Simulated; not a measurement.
FeI2: the effect of exx share

FeI2:

```
CELL_PARAMETERS angstrom
4.04000 0.00000 0.00000
-2.02000 3.49874 0.00000
0.00000 0.00000 6.75000
ATOMIC_POSITIONS crystal
I 0.66667 0.33333 0.75000
I 0.33333 0.66667 0.25000
Fe 0.00000 0.00000 0.00000
```

Alike in all runs:

* Program: an electronic-structure code
* Task: single point
* Functional: r2SCAN0 form with a typed share of exact exchange
* Potentials or basis: built-in PAW
* Cutoff: 500 eV (not typed: the program's choice for these potentials)
* k mesh: 4 × 4 × 3
* Occupations: fermi-dirac, width 0.05 eV
* Spin: collinear spin, ferromagnetic start
* Starting moments: [0.0, 0.0, 3.0] μB
* Share of exact exchange: 0.5

Q: One run gave: pressure -1.4 GPa; largest force 0.61 eV/Å. Which exx share did it use?
A. 0.5
B. 0.1
C. 0.35
D. 0
E. 0.25

A: A.

```csv
exx share,functional,pressure (GPa),largest force (eV/Å)
0,r2SCAN0 form with a typed share of exact exchange,-0.6,0.53
0.1,r2SCAN0 form with a typed share of exact exchange,-1.0,0.58
0.15,r2SCAN0 form with a typed share of exact exchange,-1.0,0.58
0.25,r2SCAN0,-1.1,0.58
0.35,r2SCAN0 form with a typed share of exact exchange,-1.2,0.59
0.5,r2SCAN0 form with a typed share of exact exchange,-1.4,0.61
```

Caveats: all runs use coarse meshes; the magnetic or orbital state may not be the lowest; the cell's inner coordinates are idealised or old, which leaves forces on the atoms; the PAW data sets come from PBE, with cores solved anew for the run's functional, which leaves a small shift of forces and pressure; the thresholds are loose for stress (some runs).

Cost: 6 timed runs behind this (inputs of 3 atoms) took 51 s to 2 min of wall time each (median 78 s), on 2 threads of AMD EPYC 9R45 (Zen 5). Of these: r2SCAN0 single point, 72 s. Launch command: `dft run input.yaml --threads 2 --pin off --max-ram 5632MiB --backend cpu --events-out ev --progress --plain --runs-dir out`. The hosts were shared, so the times are rough. The program was a development build.
